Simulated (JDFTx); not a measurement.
Crystal: Gd.

```
CELL_PARAMETERS angstrom
3.63600 0.00000 0.00000
-1.81800 3.14887 0.00000
0.00000 0.00000 5.78260
ATOMIC_POSITIONS crystal
Gd 0.66667 0.33333 0.75000
Gd 0.33333 0.66667 0.25000
```

- Program: JDFTx 1.7.0 (patched build)
- Task: single point
- Functional: PBE
- Potentials or basis: PseudoDojo-SR-PBE-0.4 3+ lanthanide files
- Cutoff: 707 eV
- Density cutoff: 5660 eV
- k mesh: 8 × 8 × 5
- Occupations: fermi-dirac, width 0.05 eV
- Spin: no spin polarisation

On this cell: largest force under 0.003 eV/Å; band gap on the k mesh none (metal or under the smearing width).

The same run follows on a disturbed copy (atoms moved at random, drawn with an rms of 0.05 Å):

```
Gd
1.0
     3.63600    0.00000    0.00000
    -1.81800    3.14887    0.00000
     0.00000    0.00000    5.78260
Gd
2
Direct
  0.66808 0.35251 0.75466
  0.32949 0.65511 0.25373
```

Q: What changes?

A: The energy (extrapolated to zero smearing) moves by +2.1 meV/atom; largest force 0.092 eV/Å; band gap on the k mesh none (metal or under the smearing width).

Forces in eV/Å, atoms in the order of the input:
```
Gd   0.037 -0.083 -0.012
Gd  -0.037  0.083  0.012
```

Caveats: the empty levels aren't tightly converged; the 4f electrons are frozen in the core as for a trivalent ion, so they carry no moment and show no levels; the run has no spin polarisation.

Timing: of two timed runs behind this (PBE single point; inputs of 2 atoms), the shorter took 2.3 min of wall time and the longer 14 min, on one thread of Arm Neoverse V1. Launch command: `jdftx -c 1 -i Gd.in -o Gd.out`. The hosts were shared, so the times are rough.
